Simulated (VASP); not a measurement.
Write the native input for VASP 6.6.1 that does the following.

| Quantity | Value |
| --- | --- |
| Task | single point |
| Functional | PBE |
| Potentials or basis | VASP PAW PBE potentials, release 64 (Al, Fe, C) |
| Cutoff | 520 eV |
| k mesh | 7 × 7 × 7 |
| Occupations | methfessel-paxton, width 0.15 eV |
| Spin | collinear spin, typed start |
| Starting moments | [0.0, 4.5, 4.5, 4.5, 0.0] μB |
| Dipole correction | no |
| Further INCAR settings | ALGO = Normal; EDIFF = 1e-06; NBANDS = 28 |

The structure of AlFe3C lies in POSCAR:

```
AlFe3C
1.0
    3.7897753600      0.0000000000      0.0000000000
    0.0000000000      3.7897753600      0.0000000000
    0.0000000000      0.0000000000      3.7897753600
Al Fe C
1 3 1
Direct
    0.0000000000      0.0000000000      0.0000000000
    0.0000000000      0.5000000000      0.5000000000
    0.5000000000      0.5000000000      0.0000000000
    0.5000000000      0.0000000000      0.5000000000
    0.5000000000      0.5000000000      0.5000000000
```

The cell comes from a database or a generator and needn't be the stable form of this composition.

These files were run (other wordings do the same):

INCAR

```
ALGO = Normal
EDIFF = 1E-6
ENCUT = 520
GGA = PE
ISIF = 2
ISMEAR = 1
ISPIN = 2
LASPH = True
LCHARG = True
LELF = True
LMAXMIX = 4
LORBIT = 11
LREAL = False
LVHAR = True
LWAVE = False
MAGMOM = 0 4.5 4.5 4.5 0
NBANDS = 28
NELM = 150
PREC = Accurate
SIGMA = 0.15
```

KPOINTS

```
k-points
0
Gamma
  7 7 7
```

Potentials or basis: VASP PAW PBE potentials, release 64 (Al, Fe, C).

Command:

```bash
$ cat potpaw_PBE.64/Al/POTCAR potpaw_PBE.64/Fe/POTCAR potpaw_PBE.64/C/POTCAR > POTCAR
$ mpirun -np 1 vasp_std > vasp.out
```

Results of the run:

```yaml
Pressure: -6.2 GPa
Band_gap_on_the_k_mesh: none (metal or under the smearing width)
Net_moment: 3.17 μB per cell
Site_moments: Al -0.06; Fe +1.15; C -0.09 μB
Valence_electrons_inside_the_program's_atomic_spheres: Al 0.75; Fe 7.50; C 2.47
```

Caveat: the moment fell far below its start of 4.5 μB, so a state of higher moment may lie lower in energy.

Run time: 56 s on 1 thread of Intel(R) Xeon(R) Platinum 8259CL CPU @ 2.50GHz (Skylake/Cascade Lake), with other jobs on the host, peak memory 0.2 GiB.
